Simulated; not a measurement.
# ZrSnTe (P1): convergence with smearing width

Aim: find how far smearing width must go before the results for ZrSnTe settle, at r2SCAN. This setting moves, with any that are tied to it; all else stays.

Everything below comes from runs of the program. Logs are shortened: lines on timing, memory, paths and dates and some standing lists are left out, and cuts for length are marked.

### 1 The cell of the first run

The typed cell holds 6 atoms: a = 4.097 Å, b = 4.097 Å, c = 8.786 Å, α = 90.00°, β = 90.00°, γ = 90.00°.

The cell comes from a database or a generator and needn't be the stable form of this composition.

The cell isn't the ideal one: atoms moved at random, drawn with an rms of 0.05 Å.

### 2 With smearing width 0.3 eV

input.yaml

```yaml
crystal:
  lattice:
    - [4.09707926, 0.0, 0.0]
    - [0.0, 4.09707926, 0.0]
    - [0.0, 0.0, 8.78583658]
  atoms:
    - { symbol: Te, position: [0.01265, 0.493124, 0.380182] }
    - { symbol: Te, position: [0.503859, 0.000551, 0.621833] }
    - { symbol: Sn, position: [0.500443, 0.503552, -0.000845] }
    - { symbol: Sn, position: [0.011596, 0.004367, 0.002563] }
    - { symbol: Zr, position: [-0.01035, 0.495283, 0.731608] }
    - { symbol: Zr, position: [0.497529, 0.01294, 0.269067] }
hamiltonian:
  xc: r2scan
  pseudopotentials: { kind: paw }
kpoints:
  mp_grid: { grid: [5, 5, 3] }
scf:
  occupations: { method: fermi_dirac, width: 0.3 }
output:
  forces: true
  stress: true
  eigenvalues: true
```

Potentials or basis: built-in PAW.

Run with:

```bash
$ dft run input.yaml --threads 2 --pin off --max-ram 5632MiB --backend cpu --events-out ev --progress --plain --runs-dir out
```

What it wrote:

```text
Warning: RAYON_NUM_THREADS=2 ignored (pool sized by the plan → 2); use --threads N
band count auto-derived: 56 (N_el = 84.0; filled up to band 42; 51 by the electrons, moments and atoms)
Engine: dft, aarch64-unknown-linux-gnu
Pseudopotentials: kind: paw
Pseudopotential: Te, paw, valence charge 16, recommended cutoff 500 eV (meta_gga), Te.paw
Pseudopotential: Sn, paw, valence charge 14, recommended cutoff 500 eV (meta_gga), Sn.paw
Pseudopotential: Zr, paw, valence charge 12, recommended cutoff 500 eV (meta_gga), Zr.paw
Functional definition: r2SCAN
  parameter k0 = 0.174
  parameter k1 = 0.065
  parameter a1 = 4.9479
  exchange = r2scan_x(k0 = k0, k1 = k1, a1 = a1)
  correlation = r2scan_c
Crystal: 6 atoms, lattice volume = 147.480 Å³
Basis set: ecut = 500 eV, 3801 PW (Γ), exchange–correlation on 120×120×288 points (64 copies of the dense FFT grid, shifted against one another)
Bands: 56, of which v1, the nominal top of the filled ones, is band 42 counted from 1 (41 counted from 0)
Symmetry: 1 space group operations
Space group: P1 (ITA 1), of the structure as read, at distance tolerance 5.3e-5 Å
k-points: 38 of 75 (time reversal used)
Non-local potential: Te, projectors of the file, l = 0: 2, l = 1: 2, l = 2: 2, l = 3: 2
Non-local potential: Sn, projectors of the file, l = 0: 2, l = 1: 2, l = 2: 2, l = 3: 2
Non-local potential: Zr, projectors of the file, l = 0: 3, l = 1: 2, l = 2: 2, l = 3: 2
PAW form: soft (Blöchl's): semilocal exchange-correlation on the pseudo side does not see the compensation charge
PAW frozen core: Te, regenerated for the run's functional (the file was generated under x = pbe(κ = 0.804, μ = 0.2195149727645171), c = pbe(β = 0.06672455060314922))
PAW frozen core: Sn, regenerated for the run's functional (the file was generated under x = pbe(κ = 0.804, μ = 0.2195149727645171), c = pbe(β = 0.06672455060314922))
PAW frozen core: Zr, regenerated for the run's functional (the file was generated under x = pbe(κ = 0.804, μ = 0.2195149727645171), c = pbe(β = 0.06672455060314922))
PAW one-centre angular grid: Te, 590 points (default); XC on 160 Gauss nodes
PAW one-centre angular grid: Sn, 590 points (default); XC on 249 of its mesh's 2787 points in the sphere
PAW one-centre angular grid: Zr, 590 points (default); XC on 160 Gauss nodes
Initial density: superposition of atomic densities (neutral atoms: chi_scale 0, normalization atom), corrected by the library's trained network
Initial wavefunctions: pseudopotential atomic-orbital guess
Functional: x = r2scan, c = r2scan; τ floored in thin density (d = 2e-4 eV/Å³)
SCF iter   1: F=—  HF=-34461.749265 eV  |F-HF|=—  |Δ(HF+E_count)|=         —  Δρ=6.58e-3  dr2=9.50e-2  dr2_τ=1.81e-2  ethr=1.77e-3  ⟨swp⟩=6.8  Hψ=8393  notcnv=0
preconditioner: auto → Kerker (q_TF=auto, 2.484 Å⁻¹)  [metal: Δε(μ)=0.126 eV  Ē_g=8.392 eV  σ=0.300 eV  W_gap=0.10  n_scr=38 (ndim 8)  ℏωp=16.2 eV  f_vac=0.000  D(μ)=1.88/eV (n_scr^D=4)]
SCF iter   2: F=—  HF=-34461.874614 eV  |F-HF|=—  |Δ(HF+E_count)|=   1.25e-1  Δρ=4.07e-3  dr2=3.70e-2  dr2_τ=9.16e-4  ethr=1.13e-4  ⟨swp⟩=2.0  Hψ=3023  notcnv=0
SCF iter   3: F=—  HF=-34461.875854 eV  |F-HF|=—  |Δ(HF+E_count)|=   1.24e-3  Δρ=8.09e-4  dr2=3.25e-3  dr2_τ=9.67e-5  ethr=4.41e-5  ⟨swp⟩=2.4  Hψ=3349  notcnv=0
SCF iter   4: F=—  HF=-34461.875932 eV  |F-HF|=—  |Δ(HF+E_count)|=   7.82e-5  Δρ=3.76e-4  dr2=9.39e-4  dr2_τ=2.07e-5  ethr=3.87e-6  ⟨swp⟩=2.1  Hψ=3062  notcnv=0
SCF iter   5: F=—  HF=-34461.875948 eV  |F-HF|=—  |Δ(HF+E_count)|=   1.56e-5  Δρ=1.11e-4  dr2=8.51e-5  dr2_τ=6.47e-7  ethr=1.12e-6  ⟨swp⟩=2.0  Hψ=2409  notcnv=0
SCF iter   6: F=—  HF=-34461.875956 eV  |F-HF|=—  |Δ(HF+E_count)|=   8.23e-6  Δρ=5.60e-5  dr2=1.12e-5  dr2_τ=2.39e-7  ethr=1.01e-7  ⟨swp⟩=2.0  Hψ=2775  notcnv=0
SCF iter   7: F=—  HF=-34461.875958 eV  |F-HF|=—  |Δ(HF+E_count)|=   1.65e-6  Δρ=1.98e-5  dr2=1.08e-6  dr2_τ=2.24e-8  ethr=1.34e-8  ⟨swp⟩=2.0  Hψ=2735  notcnv=0
SCF iter   8: F=-34461.875958 eV  HF=-34461.875958 eV  |F-HF|=1.29e-8  |Δ(HF+E_count)|=   2.46e-7  Δρ=4.06e-6  dr2=5.43e-8  dr2_τ=3.57e-9  ethr=1.19e-10  ⟨swp⟩=5.6  Hψ=9827  notcnv=0
SCF 1 converged in 8 iterations: F = -34461.875958 eV  dr2 = 5.43e-8
SCF converged after 8 iterations
Free energy (F): -34461.875958 eV
Harris-Foulkes:  -34461.875958 eV  (|F-HF|=1.29e-8)
Internal energy: -34461.259844 eV  (E = F + TS)
E sigma→0 (E₀):  -34461.567901 eV
Entropy (-TS):   -0.616113 eV (-102.686 meV/atom)
Fermi energy:    13.358401 eV
--- Per-component energies (eV) ---
  E_band       = -783.013517
  E_kinetic    = 1402.030174
  E_local      = -4843.395266  (includes V_loc(G=0)·N_el)
  E_nonlocal   = -525.295033
  E_hartree    = 2835.108298
  E_xc         = -1292.683678
  E_vxc        = -856.015510  (∫ρ·V_xc dr)
  E_paw        = -23639.011917  (= ΣΔE_a)
  E_vpaw       = -1681.665619  (= ΣTr[D̂ρ^β])
  E_aug_tail   = -0.000057  (compensation charges beyond the density's cutoff)
  E_vtau       = 51.109120  (kinetic-family band-sum trace: ∫τ·v_τ [+ j·A + Jᵃ·Aᵃ] dr)
  E_ewald      = -8399.723233
  E_core_change = 1.710867  (= ΣΔE_core)
  E_smearing   = -0.616113  (= −TS)
  E_closure    = -0.000000  (closes the sum)
  Σ components = -34461.875958   (vs F -34461.875958, Δ=0.00e0)
--- Forces (eV/Å), atoms counted from 1 ---
  atom   1  Te    -0.30126084     0.33639586     0.06113255
  atom   2  Te    -0.13319374    -0.11514915    -0.10029984
  atom   3  Sn     0.21511597     0.07357190     0.03895702
  atom   4  Sn    -0.41445275    -0.07438276    -0.08757376
  atom   5  Zr     0.31639739     0.14619934     0.46132994
  atom   6  Zr     0.31739221    -0.36663901    -0.37350366
  max |Σ_I F_I| component: 4.22e-5 eV/Å
--- Stress (GPa, compression-positive) ---
        0.567674      -0.104744       0.026225
       -0.104744       0.493107      -0.070445
        0.026225      -0.070445       0.173556
  P = ⅓ Tr σ = 0.4114 GPa (4.114 kbar)
--- Band table (eV; the first three rows and the last of 38) ---
  k-point 0: bands = ["-38.2326", "-38.2256", "-24.8293", "-24.8188", "-24.8121", "-24.8062", "-24.8034", "-24.8026", "-24.8024", "-24.7951", "-24.7920", "-24.7917", "-15.5725", "-15.5709", "-15.5667", "-15.5636", "-15.5269", "-15.5086", "-9.3518", "-9.1233", "-8.9630", "-8.8941", "-8.8931", "-8.6965", "-8.6963", "-8.6875", "-8.6248", "-8.4779", "-0.2183", "1.4735", "2.2091", "8.5548", "8.6301", "9.8342", "9.8837", "10.0987", "10.7065", "10.7100", "11.5400", "12.0245", "12.1058", "12.8400", "13.5326", "13.8156", "14.0690", "14.1517", "14.2301", "14.2838", "16.1792", "16.5239", "16.5404", "17.1897", "17.6959", "18.4923", "18.9611", "19.1586"]
  k-point 1: bands = ["-38.2326", "-38.2256", "-24.8293", "-24.8188", "-24.8121", "-24.8062", "-24.8034", "-24.8026", "-24.8024", "-24.7951", "-24.7920", "-24.7917", "-15.5727", "-15.5713", "-15.5664", "-15.5634", "-15.5247", "-15.5108", "-9.3518", "-9.1233", "-8.9630", "-8.8941", "-8.8931", "-8.6965", "-8.6963", "-8.6875", "-8.6248", "-8.4779", "-0.1503", "1.1923", "2.4604", "7.7603", "9.8485", "9.8812", "9.9941", "10.1180", "10.6805", "10.6846", "11.4205", "11.7364", "12.0535", "12.0936", "13.8292", "14.0747", "14.1138", "14.1626", "14.4170", "14.4883", "15.9495", "16.1517", "16.2171", "17.1737", "17.5299", "17.8552", "19.3720", "20.0697"]
  k-point 2: bands = ["-38.2319", "-38.2249", "-24.8295", "-24.8210", "-24.8109", "-24.8058", "-24.8023", "-24.8016", "-24.8010", "-24.7955", "-24.7926", "-24.7923", "-15.5909", "-15.5845", "-15.5683", "-15.5619", "-15.5234", "-15.5084", "-9.2773", "-9.0762", "-8.9272", "-8.8772", "-8.8748", "-8.7237", "-8.7177", "-8.7151", "-8.6519", "-8.5699", "0.0719", "1.5583", "2.5447", "7.6463", "7.9594", "8.7688", "9.8843", "10.1539", "10.2692", "11.0632", "11.2807", "12.0507", "12.3451", "12.7942", "13.8125", "13.8999", "14.0697", "14.4459", "14.7466", "15.4897", "16.0356", "16.4632", "16.6408", "17.6420", "17.7900", "18.4790", "19.0656", "19.7337"]
  k-point 37: bands = ["-38.2301", "-38.2231", "-24.8287", "-24.8246", "-24.8077", "-24.8047", "-24.8024", "-24.8002", "-24.7989", "-24.7965", "-24.7935", "-24.7919", "-15.6175", "-15.6117", "-15.5817", "-15.5751", "-15.5136", "-15.5082", "-9.1172", "-8.9432", "-8.9282", "-8.8912", "-8.8428", "-8.8265", "-8.7607", "-8.7491", "-8.7052", "-8.6409", "0.9641", "1.4822", "3.8729", "5.6291", "7.8220", "8.1196", "9.2161", "9.5275", "10.0925", "10.3755", "10.4930", "11.5340", "11.5786", "12.1624", "14.4892", "14.7606", "14.8933", "14.9871", "15.2320", "15.3875", "16.4081", "16.6249", "16.8358", "17.2686", "18.1091", "18.5330", "19.3661", "19.7441"]
```

It took 39 s on 2 threads of Arm Neoverse V1, shared host; peak memory 0.78 GiB.

What came out:

| Item | Value |
| --- | --- |
| Free energy | -34461.8760 eV |
| Pressure | 0.4 GPa |
| Largest force | 0.612 eV/Å |
| Band gap on the k mesh | none (metal or under the smearing width) |

### 3 With smearing width 0.2 eV

input.yaml, as its differences from that of step 2:

```diff
@@ -18,3 +18,3 @@
 scf:
-  occupations: { method: fermi_dirac, width: 0.3 }
+  occupations: { method: fermi_dirac, width: 0.2 }
 output:
```

Potentials or basis: built-in PAW.

Run with:

```bash
$ dft run input.yaml --threads 2 --pin off --max-ram 5632MiB --backend cpu --events-out ev --progress --plain --runs-dir out
```

Wall time 37 s (2 threads of Arm Neoverse V1, shared host); peak memory 0.76 GiB.

What came out:

```yaml
Free_energy: -34461.7135 eV
Pressure: 0.2 GPa
Largest_force: 0.643 eV/Å
Band_gap_on_the_k_mesh: none (metal or under the smearing width)
```

### 4 With smearing width 0.15 eV

input.yaml, as its differences from that of step 3:

```diff
@@ -18,3 +18,3 @@
 scf:
-  occupations: { method: fermi_dirac, width: 0.2 }
+  occupations: { method: fermi_dirac, width: 0.15 }
 output:
```

Run with:

```bash
$ dft run input.yaml --threads 2 --pin off --max-ram 5632MiB --backend cpu --events-out ev --progress --plain --runs-dir out
```

Run time: 37 s. Hardware: 2 threads of Arm Neoverse V1, shared host; peak memory 0.76 GiB.

What came out:

| Property | Result |
| --- | --- |
| Free energy | -34461.6578 eV |
| Pressure | 0.1 GPa |
| Largest force | 0.656 eV/Å |
| Band gap on the k mesh | none (metal or under the smearing width) |

### 5 With smearing width 0.1 eV

input.yaml, as its differences from that of step 4:

```diff
@@ -18,3 +18,3 @@
 scf:
-  occupations: { method: fermi_dirac, width: 0.15 }
+  occupations: { method: fermi_dirac, width: 0.1 }
 output:
```

Run with:

```bash
$ dft run input.yaml --threads 2 --pin off --max-ram 5632MiB --backend cpu --events-out ev --progress --plain --runs-dir out
```

Wall time 37 s (2 threads of Arm Neoverse V1, shared host); peak memory 0.75 GiB.

What came out:

| Item | Value |
| --- | --- |
| Free energy | -34461.6160 eV |
| Pressure | 0.1 GPa |
| Largest force | 0.671 eV/Å |
| Band gap on the k mesh | none (metal or under the smearing width) |

### 6 With smearing width 0.05 eV

input.yaml, as its differences from that of step 5:

```diff
@@ -18,3 +18,3 @@
 scf:
-  occupations: { method: fermi_dirac, width: 0.1 }
+  occupations: { method: fermi_dirac, width: 0.05 }
 output:
```

Potentials or basis: built-in PAW.

Run with:

```bash
$ dft run input.yaml --threads 2 --pin off --max-ram 5632MiB --backend cpu --events-out ev --progress --plain --runs-dir out
```

It took 37 s on 2 threads of Arm Neoverse V1, shared host; peak memory 0.75 GiB.

Results (log left out):

```
Free energy            : -34461.5906 eV
Pressure               : 0.0 GPa
Largest force          : 0.687 eV/Å
Band gap on the k mesh : none (metal or under the smearing width)
```

### 7 With smearing width 0.025 eV

input.yaml, as its differences from that of step 6:

```diff
@@ -18,3 +18,3 @@
 scf:
-  occupations: { method: fermi_dirac, width: 0.05 }
+  occupations: { method: fermi_dirac, width: 0.025 }
 output:
```

Run with:

```bash
$ dft run input.yaml --threads 2 --pin off --max-ram 5632MiB --backend cpu --events-out ev --progress --plain --runs-dir out
```

Run time: 37 s. Hardware: 2 threads of Arm Neoverse V1, shared host; peak memory 0.75 GiB.

It converged, with:

```
Free energy            : -34461.5839 eV
Pressure               : 0.0 GPa
Largest force          : 0.698 eV/Å
Band gap on the k mesh : none (metal or under the smearing width)
```

### 8 With smearing width 0.01 eV

input.yaml, as its differences from that of step 7:

```diff
@@ -18,3 +18,3 @@
 scf:
-  occupations: { method: fermi_dirac, width: 0.025 }
+  occupations: { method: fermi_dirac, width: 0.01 }
 output:
```

Run with:

```bash
$ dft run input.yaml --threads 2 --pin off --max-ram 5632MiB --backend cpu --events-out ev --progress --plain --runs-dir out
```

It took 37 s on 2 threads of Arm Neoverse V1, shared host; peak memory 0.75 GiB.

The run converged. Its results:

- Free energy: -34461.5811 eV
- Pressure: 0.0 GPa
- Largest force: 0.710 eV/Å
- Band gap on the k mesh: none (metal or under the smearing width)

### 9 With smearing width 0.005 eV

input.yaml, as its differences from that of step 8:

```diff
@@ -18,3 +18,3 @@
 scf:
-  occupations: { method: fermi_dirac, width: 0.01 }
+  occupations: { method: fermi_dirac, width: 0.005 }
 output:
```

Potentials or basis: built-in PAW.

Run with:

```bash
$ dft run input.yaml --threads 2 --pin off --max-ram 5632MiB --backend cpu --events-out ev --progress --plain --runs-dir out
```

Run time: 38 s. Hardware: 2 threads of Arm Neoverse V1, shared host; peak memory 0.75 GiB.

It converged, with:

- Free energy: -34461.5806 eV
- Pressure: 0.0 GPa
- Largest force: 0.716 eV/Å
- Band gap on the k mesh: none (metal or under the smearing width)

### 10 The series at a glance

```
smearing width  energy less the tightest run, at zero smearing (meV/atom)  pressure (GPa)  largest force (eV/Å)  SCF cycles  CPU time (s)  peak memory (GiB)
        0.3 eV                                                       2.10            0.41                 0.612           8            78               0.78
        0.2 eV                                                      -1.18            0.18                 0.643           8            74               0.76
       0.15 eV                                                      -0.67            0.12                 0.656           8            73               0.76
        0.1 eV                                                      -0.21            0.06                 0.671           8            73               0.75
       0.05 eV                                                      -0.31            0.00                 0.687           8            73               0.75
      0.025 eV                                                      -0.10           -0.03                 0.698           8            74               0.75
       0.01 eV                                                       0.01           -0.04                 0.710           8            74               0.75
      0.005 eV                                                       0.00           -0.04                 0.716           9            75               0.75
```

Against the tightest run, the energy stays within 1 meV/atom from 0.15 eV on; the pressure stays within 0.1 GPa from 0.1 eV on. Not settled before the last step: the largest force (to 0.005 eV/Å). Narrower smearing needs a denser k mesh, so at a fixed mesh the narrowest width isn't the most accurate. The tightest run that finished is the yardstick and may itself not be fully converged.

Caveats: the PAW data sets come from PBE, with cores solved anew for the run's functional, which leaves a small shift of forces and pressure.
